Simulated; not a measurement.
A crystal relaxed with r2SCAN in a plane-wave code has space group Ima2 (No. 46) and a = 7.190 Å, b = 10.100 Å, c = 7.538 Å.

```
atom  site       x       y       z
   K    4b  0.2500  0.8440  0.5979
  Sb    4a  0.5000  0.0000  0.9916
   W    4b  0.7500  0.7615  0.2742
  Xx    4b  0.7500  0.4222  0.4846
  Xx    4b  0.7500  0.8196  0.4949
  Xx    8c  0.0631  0.1286  0.1784
  Xx    8c  0.4355  0.1290  0.8040
```

With r2SCAN the valence top lies at Σ₀–Γ (0.25 of the way from Σ₀) and the conduction bottom at Γ, 3.43 eV higher; the smallest vertical gap, at Σ₀–Γ (0.50 of the way from Σ₀), is 3.63 eV. The HSE06 gap is indirect, 4.45 eV (Σ₀–Γ (0.25 of the way from Σ₀) to Γ), below the direct gap of 4.67 eV at Σ₀–Γ (0.50 of the way from Σ₀). Meshes: r2SCAN 6×6×6, HSE06 4×4×4. r2SCAN's ε∞ is 3.5, 3.7 and 3.7 along x, y and z.

Q: Which element is Xx?
A. O
B. Te
C. S
D. Se

A: A. Xx is O: an 18-atom cell of KWSbO₆ (Ima2) from a materials database. Around K lie 6 O at 2.76–3.19 Å; around Sb lie 6 O at 1.96–1.98 Å; around W lie 6 O at 1.76–2.26 Å; around O lie 2 Sb at 1.96 Å and 2 K at 2.82–3.02 Å; around O lie 2 W at 1.76–2.26 Å; around O lie 1 W at 1.89 Å and 1 Sb at 1.97 Å and 1 K at 3.19 Å; around O lie 1 W at 1.90 Å and 1 Sb at 1.98 Å and 1 K at 2.76 Å.

Calculated for a static, non-magnetic cell.

Spin-orbit coupling is left out, which matters wherever the heavy atoms make up the band edges.

Where an edge lies off the special points, it is a point of the mesh or the k point where a search put PBE's edge or least direct gap, reused for the other functionals, whose own edges may lie a little apart.

For a response run the program warns that the ground state's bands aren't all converged, so ε∞ carries an extra error.

Cost: 7 timed runs behind this (inputs of 18 atoms) took 5.4 s to 2.3 min of wall time each (median 38 s), on one NVIDIA H100 GPU, with 4 threads of AMD EPYC 7R13 (Zen 3). Of these: r2SCAN single point, 5.4 s; PBE band structure, 9.5 s; r2SCAN relaxation, 22 s; PBE relaxation, 38 s; HSE06 single point, 2.1 min. Each time covers all that its run computed. The hosts were shared, so the times are rough. The program was a development build.
